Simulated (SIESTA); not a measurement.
Runs of SIESTA 5.4.2 on ScCu2O2. The cell holds a slab with vacuum, 5 atoms: a = 3.215 Å, b = 3.215 Å, c = 20.696 Å, α = 90.00°, β = 90.00°, γ = 120.00°. 

```tsv
potentials or basis	gap on the mesh (eV)	largest force (eV/Å)
SPMS 1.0 (PBE files) or PseudoDojo by element, DZP (energy shift 0.003 Ry; two zetas on semicore shells)	none	1.65
PseudoDojo 0.5 standard (PBE files), DZP (energy shift 0.003 Ry; two zetas on semicore shells)	none	1.56
SG15 1.2 (PBE files) or PseudoDojo by element, DZP (energy shift 0.003 Ry; two zetas on semicore shells)	none	(a)
PseudoDojo 0.4 stringent (PBE files), DZP (energy shift 0.003 Ry; two zetas on semicore shells)	none	1.51
PseudoDojo 0.4 standard (PBE files), DZP (energy shift 0.003 Ry; two zetas on semicore shells)	none	1.56
```

Alike in all rows: task single point; level PBE; no spin polarisation; cell as given; k mesh 10 × 10 × 1; smearing fermi-dirac 0.05 eV; grid cutoff 800 Ry; energy shift 0.003 Ry.

**Question.** Fill in the values left out.

**Answer.** (a) 1.58.

Caveats: the basis of atomic orbitals isn't converged, which shifts pressures, moduli and gaps; an odd number of electrons without spin polarisation forces a metal; a magnetic or distorted state may lie lower; the run has no spin polarisation; semilocal functionals often make such compounds metallic where correlation or magnetic order opens a gap, which also shifts bond lengths; the valence orbitals were made in a potential fitted to the semicore shell under them, which widens gaps by tenths of an eV or more (some runs).

A gap of «none» marks a metal or a gap under the smearing width.

Run times: 5 timed runs behind this (PBE single point; inputs of 5 atoms) took 74 s to 1.9 min of wall time each (median 1.7 min), on one thread of Arm Neoverse V2. Launch command of the longest: `siesta < ScCu2O2.fdf > ScCu2O2.out 2>&1`. The hosts were shared with other jobs.
